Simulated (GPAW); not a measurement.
# GaP (F-43m) in GPAW: a series of runs, part 2 of 2

GPAW 26.7.0.

### 4 Relaxation of cell and atoms, PBEsol, target pressure 30 GPa, at which the enthalpy is minimised

File run.py:

```python
from ase import Atoms
from ase.filters import FrechetCellFilter
from ase.io import write
from ase.optimize import BFGS
from ase.units import GPa
from gpaw import GPAW, PW, setup_paths

setup_paths.insert(0, '.')

atoms = Atoms(['Ga', 'P'],
              cell=[[0.0, 2.72525, 2.72525],
                    [2.72525, 0.0, 2.72525],
                    [2.72525, 2.72525, 0.0]],
              scaled_positions=[[0.0, 0.0, 0.0],
                                [0.75, 0.75, 0.75]],
              pbc=True)

calc = GPAW(mode=PW(600),
            xc='PBEsol',
            kpts={'size': (8, 8, 8), 'gamma': True},
            occupations={'name': 'fermi-dirac', 'width': 0.05},
            nbands=11,
            convergence={'density': 1e-05, 'forces': 0.0001},
            maxiter=150,
            txt='gpaw.txt')
atoms.calc = calc
opt = BFGS(FrechetCellFilter(atoms, scalar_pressure=30 * GPa), trajectory='relax.traj', logfile='-')
done = opt.run(fmax=0.02, steps=60)
calc.write('gs.gpw')
write('result.traj', atoms)
print('Converged:', done)
print('Cell:', atoms.cell.cellpar().round(4))
print('Volume:', round(atoms.get_volume(), 4))
print(atoms.get_scaled_positions().round(5))
```

Potentials or basis: PAW data sets generated in the run's folder for this functional, pw.

Command:

```
$ gpaw-setup -f PBEsol Ga P
$ OMP_NUM_THREADS=1 python run.py
```

gpaw.txt:

```text
__  _  _
 | _ |_)|_||  |
 |__||  | ||/\| - 26.7.0

Input parameters:
  mode=PW(ecut=600.0),
  convergence={'density': 1e-05, 'forces': 0.0001},
  kpts=MonkhorstPack(size=(8, 8, 8), gamma=True),
  maxiter=150,
  nbands=11,
  occupations=Occupations(name='fermi-dirac', width=0.05),
  xc=XC(name='PBEsol')

Diagonalizing LCAO Hamiltonian
Converting LCAO to pw mode

                    P

       Ga

Atoms  # Å, Bohr magnetons
|   | symbol |        x |        y |        z |    initial magnetic moments |
|---|--------|----------|----------|----------|-----------------------------|
| 0 |     Ga | 0.000000 | 0.000000 | 0.000000 | ( 0.0000,  0.0000,  0.0000) |
| 1 |      P | 4.087875 | 4.087875 | 4.087875 | ( 0.0000,  0.0000,  0.0000) |

Unit cell  # Å
| periodic |        x |        y |        z |  lengths |    angles |
|----------|----------|----------|----------|----------|-----------|
|      yes | 0.000000 | 2.725250 | 2.725250 | 3.854086 | 60.000000 |
|      yes | 2.725250 | 0.000000 | 2.725250 | 3.854086 | 60.000000 |
|      yes | 2.725250 | 2.725250 | 0.000000 | 3.854086 | 60.000000 |

Number of symmetries: 24
Symmetry operations  # r_c * U_cc + t_c -> r_c
[... 730 lines left out ...]
| 1 |      P |  3.831730 | 3.831730 |  3.831730 | ( 0.0000,  0.0000,  0.0000) |

Unit cell  # Å
| periodic |         x |         y |        z |  lengths |    angles |
|----------|-----------|-----------|----------|----------|-----------|
|      yes | -0.000000 |  2.554486 | 2.554486 | 3.612589 | 60.000000 |
|      yes |  2.554486 | -0.000000 | 2.554486 | 3.612589 | 60.000000 |
|      yes |  2.554486 |  2.554486 | 0.000000 | 3.612589 | 60.000000 |

Number of symmetries: 24
Symmetry operations  # r_c * U_cc + t_c -> r_c
|    | kind |            matrix            |
|----|------|------------------------------|
|  0 |  E   |  1, 0, 0,  0, 1, 0,  0, 0, 1 |
|  1 |  σ   |  1, 0, 0,  0, 0, 1,  0, 1, 0 |
|  2 |  σ   |  1, 0,-1,  0, 1,-1,  0, 0,-1 |
|  3 |  C3  |  1, 0,-1,  0, 0,-1,  0, 1,-1 |
|  4 |  C3  |  1,-1, 0,  0,-1, 1,  0,-1, 0 |
|  5 |  σ   |  1,-1, 0,  0,-1, 0,  0,-1, 1 |
|  6 |  σ   |  0, 1, 0,  1, 0, 0,  0, 0, 1 |
|  7 |  C3  |  0, 1, 0,  0, 0, 1,  1, 0, 0 |
|  8 |  C2  |  0, 1,-1,  1, 0,-1,  0, 0,-1 |
[... 218 lines left out ...]
       Ga

Atoms  # Å, Bohr magnetons
|   | symbol |         x |         y |         z |    initial magnetic moments |
|---|--------|-----------|-----------|-----------|-----------------------------|
| 0 |     Ga | -0.000000 | -0.000000 | -0.000000 | ( 0.0000,  0.0000,  0.0000) |
| 1 |      P |  3.829127 |  3.829127 |  3.829127 | ( 0.0000,  0.0000,  0.0000) |

Unit cell  # Å
| periodic |         x |         y |         z |  lengths |    angles |
|----------|-----------|-----------|-----------|----------|-----------|
|      yes | -0.000000 |  2.552752 |  2.552752 | 3.610136 | 60.000000 |
|      yes |  2.552752 | -0.000000 |  2.552752 | 3.610136 | 60.000000 |
|      yes |  2.552752 |  2.552752 | -0.000000 | 3.610136 | 60.000000 |

Number of symmetries: 24
Symmetry operations  # r_c * U_cc + t_c -> r_c
|    | kind |            matrix            |
|----|------|------------------------------|
|  0 |  E   |  1, 0, 0,  0, 1, 0,  0, 0, 1 |
|  1 |  σ   |  1, 0, 0,  0, 0, 1,  0, 1, 0 |
|  2 |  σ   |  1, 0,-1,  0, 1,-1,  0, 0,-1 |
|  3 |  C3  |  1, 0,-1,  0, 0,-1,  0, 1,-1 |
|  4 |  C3  |  1,-1, 0,  0,-1, 1,  0,-1, 0 |
|  5 |  σ   |  1,-1, 0,  0,-1, 0,  0,-1, 1 |
|  6 |  σ   |  0, 1, 0,  1, 0, 0,  0, 0, 1 |
|  7 |  C3  |  0, 1, 0,  0, 0, 1,  1, 0, 0 |
|  8 |  C2  |  0, 1,-1,  1, 0,-1,  0, 0,-1 |
[... 207 lines left out ...]
Forces  # eV/Ang
|        x |        y |        z |
|----------|----------|----------|
|  0.00000 |  0.00000 |  0.00000 |  # Ga   0
| -0.00000 | -0.00000 | -0.00000 |  # P    1

# Writing to gs.gpw (mode='')
```

Results:

```yaml
Free_energy: -9.2165 eV
Relaxed_volume: 16.64 Å³/atom
Relaxed_cell: a = 3.610 Å, b = 3.610 Å, c = 3.610 Å, α = 60.00°, β = 60.00°, γ = 60.00°
Space_group_after_relaxing_to_0.05_Å: F-43m (No. 216)
Energy_change_on_relaxing_the_enthalpy_is_what_falls: +304.0 meV/atom
Ionic_steps: 5
Pressure_after_relaxing: 30.0 GPa
Band_gap_on_the_k_mesh: 1.05 eV, indirect (least direct gap 3.49 eV)
```

The path:
```tsv
step	energy change (eV)	largest force (eV/Å)	pressure (GPa)	volume (Å³)
1	0.0000	0.0000	1.54	40.48
2	0.1046	0.0000	10.16	37.48
3	0.7474	0.0000	34.50	32.58
4	0.5953	0.0000	29.57	33.34
5	0.6080	0.0000	29.99	33.27
```

Final structure:
```xyz
2
Lattice="0.0000 2.5528 2.5528 2.5528 0.0000 2.5528 2.5528 2.5528 0.0000" Properties=species:S:1:pos:R:3 pbc="T T T"
Ga    0.0000    0.0000    0.0000
P     3.8291    3.8291    3.8291
```

Levels at points of the mesh, in eV from the valence-band top:
| k point | band 1 | band 2 | band 3 | band 4 | band 5 | band 6 | band 7 |
| --- | --- | --- | --- | --- | --- | --- | --- |
| (0.00, 0.00, 0.00) | -14.16 | 0.00 | 0.00 | 0.00 | 3.49 | 3.76 | 3.76 |
| (0.50, 0.50, 0.00) | -10.43 | -7.82 | -3.47 | -3.47 | 1.05 | 1.45 | 12.03 |
| (0.50, 0.50, 0.50) | -11.61 | -7.96 | -1.45 | -1.45 | 2.26 | 4.56 | 4.56 |

Caveat: the data sets keep Ga 3d, Li 1s and Be 1s frozen, and some such compounds lay over 1.5 % in volume off other programs; the real-space grid changes only in steps as the cell moves; the volume moved by over 15 % at a fixed basis, so the end points are rough. As with any semilocal functional, this PBEsol gap is likely too small.

### 5 Summary

```csv
cell,target pressure,gap on the mesh (eV),pressure (GPa)
relaxed to 10 GPa,10 GPa,1.36,10.0
relaxed to 20 GPa,20 GPa,1.19,20.0
relaxed to 30 GPa,30 GPa,1.05,30.0
```

Alike in all rows: task relaxation of cell and atoms; level PBEsol; potentials or basis PAW data sets generated in the run's folder for this functional, pw; no spin polarisation; k mesh 8 × 8 × 8; cutoff (eV) 600; smearing fermi-dirac 0.05 eV.

Caveats: the data sets keep Ga 3d, Li 1s and Be 1s frozen, and some such compounds lay over 1.5 % in volume off other programs; the real-space grid changes only in steps as the cell moves; the volume moved by over 15 % at a fixed basis, so the end points are rough (some runs).

Absolute energies hang on the potentials; compare differences alone.
